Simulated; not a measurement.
A run of the program is set up as follows.

The input run.py:

```python
import json

import ase.io
import numpy as np
from ase.calculators.calculator import CalculationFailed, Calculator
from ase.stress import full_3x3_to_voigt_6_stress
from ase.units import GPa
from ase.eos import EquationOfState

import dft as az

class DftCalculator(Calculator):
    implemented_properties = ["energy", "free_energy", "forces", "stress", "magmom"]

    def calculate(self, atoms, properties, system_changes):
        super().calculate(atoms, properties, system_changes)
        structure = atoms.copy()
        structure.set_constraint()
        structure.set_momenta(None)
        structure.set_masses(None)
        outcome = (
            az.Crystal.from_ase(structure)
            .calculation()
            .basis(xc_grid=2)
            .kpoints(10, 10, 8)
            .functional("lda")
            .pseudopotentials(kind="paw")
            .hubbard(double_counting="fll")
            .hubbard("Ni", "d", u_eff=3.0)
            .spin("collinear")
            .scf(tolerance=2e-10)
            .occupations(method="gaussian", width=0.025)
            .forces()
            .stress()
            .run(threads=2)
        )
        if not outcome.report["converged"]:
            raise CalculationFailed("SCF not converged")
        report = outcome.report
        self.results = {
            "free_energy": report["lagrangian_ev"],
            "energy": report["lagrangian_ev"],
            "forces": np.array(report["forces_ev_ang"]),
            "stress": -GPa * full_3x3_to_voigt_6_stress(report["stress_gpa"]),
            "magmom": report["magnetization_mub"],
        }

np.set_printoptions(precision=5, suppress=True, linewidth=110)
atoms = ase.io.read("POSCAR", format="vasp")
atoms.set_initial_magnetic_moments([0.0, 1.0])
atoms.calc = DftCalculator()
cell = atoms.cell.copy()
volumes, energies = [], []
for x in (0.94, 0.96, 0.98, 1.0, 1.02, 1.04, 1.06):
    atoms.set_cell(cell * x ** (1 / 3), scale_atoms=True)
    volumes.append(atoms.get_volume() / len(atoms))
    energies.append(atoms.get_potential_energy() / len(atoms))
    print(f"x {x:.2f}  V = {volumes[-1]:.4f} A^3/atom  E = {energies[-1]:.6f} eV/atom  P = {-atoms.get_stress()[:3].mean() / GPa:.3f} GPa")
v0, e0, b0 = EquationOfState(volumes, energies, eos="birchmurnaghan").fit()
print(f"V0 = {v0:.4f} A^3/atom, E0 = {e0:.6f} eV/atom, B0 = {b0 / GPa:.2f} GPa")
```

POSCAR

```
ZnNi
1.0
    2.7541809127      0.0000000000      0.0000000000
    0.0000000000      2.7541809127      0.0000000000
    0.0000000000      0.0000000000      3.2140000000
Zn Ni
1 1
Direct
    0.5000000000      0.5000000000      0.5000000000
    0.0000000000      0.0000000000      0.0000000000
```

Potentials or basis: built-in PAW.

Launch:

```console
$ python run.py
```

Question: Estimate the bulk modulus at fixed shape and positions.

Answer: 194 GPa (rough).

Question: What does it give for the equilibrium volume?

Answer: 10.98 Å³/atom (rough: see the caveat).

Energy against volume, from the lowest point:
```
volume (Å³/atom)  energy (meV/atom)
          11.459               0.00
          11.702              13.80
          11.946              32.04
          12.190              54.18
          12.434              79.71
          12.678             108.22
          12.921             139.31
```

Caveat: the magnetic or orbital state may not be the lowest; the minimum lies near or beyond the end of the volumes run; the cell was scaled at fixed shape and fractional positions, which overstates the stiffness of a crystal with free parameters, most of all of layers and chains; the U is typed as a test and isn't derived for this compound; the starting moments weren't kept. The state reached can hang on the start; a lower one may exist.

Cost: the LDA+U equation of state behind this (2 atoms in its input) took 45 s of wall time on 2 threads of Arm Neoverse V2. The host was shared, so the time is rough. The program was a development build.
